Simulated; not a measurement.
Input deck for the program, then the block of the output on the nuclei.

The start is a computed structure from the Materials Project (it need not be an observed phase).

```yaml
crystal:
  lattice:
    - [6.2458945477, 3.6060688984, 2.3708512724]
    - [-6.2458945477, 3.6060688984, 2.3708512724]
    - [0.0, -7.2121377969, 2.3708512724]
  atoms:
    - { symbol: Si, position: [0.21438067, 0.72974754, 0.94299769] }
    - { symbol: Si, position: [0.72974754, 0.94299769, 0.21438067] }
    - { symbol: Si, position: [0.78561933, 0.27025246, 0.05700231] }
    - { symbol: Si, position: [0.27025246, 0.05700231, 0.78561933] }
    - { symbol: Si, position: [0.94299769, 0.21438067, 0.72974754] }
    - { symbol: Si, position: [0.05700231, 0.78561933, 0.27025246] }
    - { symbol: O, position: [0.5369346, 0.22270739, 0.97002496] }
    - { symbol: O, position: [0.83420903, 0.1565717, 0.19610937] }
    - { symbol: O, position: [0.02997504, 0.4630654, 0.77729261] }
    - { symbol: O, position: [0.4630654, 0.77729261, 0.02997504] }
    - { symbol: O, position: [0.80389063, 0.16579097, 0.8434283] }
    - { symbol: O, position: [0.8434283, 0.80389063, 0.16579097] }
    - { symbol: O, position: [0.1565717, 0.19610937, 0.83420903] }
    - { symbol: O, position: [0.16579097, 0.8434283, 0.80389063] }
    - { symbol: O, position: [0.19610937, 0.83420903, 0.1565717] }
    - { symbol: O, position: [0.77729261, 0.02997504, 0.4630654] }
    - { symbol: O, position: [0.22270739, 0.97002496, 0.5369346] }
    - { symbol: O, position: [0.97002496, 0.5369346, 0.22270739] }
kpoints:
  mp_grid: { grid: [4, 4, 4] }
scf:
  occupations: { method: fermi_dirac, width: 0.02 }
hamiltonian:
  xc: pbe
  pseudopotentials: { kind: paw, frozen_core: stored }
output:
  forces: true
  stress: true
  populations: true
  efg: { quadrupole_moments_barn: { O: -0.02558 } }
relax:
  f_tol: 0.02
  max_steps: 60
```

```sh
dft run input.yaml --threads 1 --pin off --max-ram 3072MiB --backend cpu --events-out ev --progress --plain --runs-dir out
```

The run relaxes the ions first, and the block belongs to the relaxed positions.

Of the output, the block on the nuclei alone is shown; the set-up, the SCF iterations, energies, forces and stress are cut. One atom of each set with nearly equal values is shown.

```
--- PAW observables at the nuclei: V_zz in 10²¹ V/m², potentials from the cell's mean, atoms counted from 1 ---
  atom   1  Si V_zz =    -0.644960   η = 0.0995   by run symmetry: allowed
            electrostatic potential = -1351.591034 V   contact ρ = none
  atom   7  O  V_zz =    +9.952536   η = 0.1718   by run symmetry: allowed   C_q = -6.1559 MHz
            electrostatic potential = -616.041625 V   contact ρ = none
  atom   8  O  V_zz =    +9.830170   η = 0.2239   by run symmetry: allowed   C_q = -6.0802 MHz
            electrostatic potential = -616.099597 V   contact ρ = none
```

The relaxation (5 steps) took 34 s of wall time (34 s of CPU time) and 0.69 GiB at its peak, on 1 thread of AMD EPYC 9R14 (Zen 4) (x86_64; 16 cores open to the job, memory cap 3.0 GiB, no GPU), a shared host with a load of 0.2 a core.
